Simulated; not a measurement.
# MgB2: the effect of target pressure

MgB2:

```
CELL_PARAMETERS angstrom
3.08500 0.00000 0.00000
-1.54250 2.67169 0.00000
0.00000 0.00000 3.52300
ATOMIC_POSITIONS crystal
Mg 0.00000 0.00000 0.00000
B 0.66667 0.33333 0.50000
B 0.33333 0.66667 0.50000
```

Alike in all runs:

* Program: an electronic-structure code
* Task: relaxation of cell and atoms
* Functional: PBEsol
* Potentials or basis: all-electron LAPW, scalar-relativistic
* Basis error allowed: 0.002 eV/atom
* k mesh: 10 × 10 × 8
* Occupations: fermi-dirac, width 0.05 eV
* Spin: no spin polarisation

Each run relaxes the cell or the atoms first.

```csv
target pressure,relaxed volume (Å³/atom)
0 GPa,9.47
5 GPa,9.17
10 GPa,?
20 GPa,8.47
30 GPa,8.11
```

Task: What does the run with target pressure 10 GPa give?

Result: Relaxed volume 8.91 Å³/atom.

Worked out: In Murnaghan's law V^(-B') rises as a straight line in P. The other rows fit best with B' = 3.3, V0 = 9.47 Å³/atom and B0 = 148 GPa, which gives 8.91 Å³/atom at 10 GPa, against the run's 8.91.

Caveats: the volume moved by over 15 % (some runs).

Timing: 5 timed runs behind this (PBEsol cell relaxation; inputs of 3 atoms) took 9.8 to 14 s of wall time each (median 12 s), on 2 threads of Arm Neoverse V1. The hosts were shared, so the times are rough. The program was a development build.
